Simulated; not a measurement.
**MoN: reading a single point**

```
CELL_PARAMETERS angstrom
5.73254 0.00000 0.00000
2.86627 4.96452 0.00000
0.00000 0.00000 5.61487
ATOMIC_POSITIONS crystal
N 0.66660 0.66670 0.82638
N 0.33330 0.33330 0.32638
Mo 0.00000 0.00000 0.55634
Mo 0.00000 0.00000 0.05634
Mo 0.97706 0.51147 0.55629
Mo 0.48853 0.48853 0.05630
Mo 0.51147 0.97706 0.55629
Mo 0.02294 0.48853 0.05630
Mo 0.51147 0.51147 0.55629
Mo 0.48853 0.02294 0.05630
N 0.33516 0.83242 0.29884
N 0.16759 0.16758 0.79884
N 0.83242 0.33517 0.29884
N 0.66484 0.16758 0.79884
N 0.83242 0.83242 0.29884
N 0.16759 0.66483 0.79884
```

Single point with r2SCAN, no spin polarisation. Cutoff 500 eV, PAW datasets, 7×7×6 Γ-centred k mesh, fermi-dirac filling (width 0.1 eV).

Task: What does the stress say?

Result: The pressure is 1.3 GPa (compression positive), so with the atoms held at these fractions the cell would first expand. The principal stresses -0.1, -0.1, 4.1 GPa differ, so its shape would change too.

Task: What happens at the Fermi level?

Result: It is a metal, with about 5.4 states/eV a cell as the mean within 0.25 eV of the Fermi level, mostly Mo d (78 %) and N p (18 %).

Task: How is the charge shared?

Result: Bader charges in e: Mo +1.48, N -1.48. In the mean Mo gives up most and N takes most.

Task: What do density and ELF say about some of the short contacts?

Result: Mo–N at 2.15 Å: least valence density 0.61 e/Å³ and ELF 0.23 there. Both are smooth PAW fields, read partly inside the augmentation spheres.

Task: Where is the largest force?

Result: The largest is on Mo5 (and as large on other atoms): 0.44 eV/Å, components (-0.37, 0.21, -0.11). It makes 61° with the line to a nearest neighbour, N13 at 2.15 Å.

Origin: a database entry at a rescaled volume. Caveats: many states at the Fermi level without spin polarisation, so a magnetic state may lie lower.

The run behind this (16 atoms in its input) took 4 min on one thread (processor not recorded). The program was a development build.
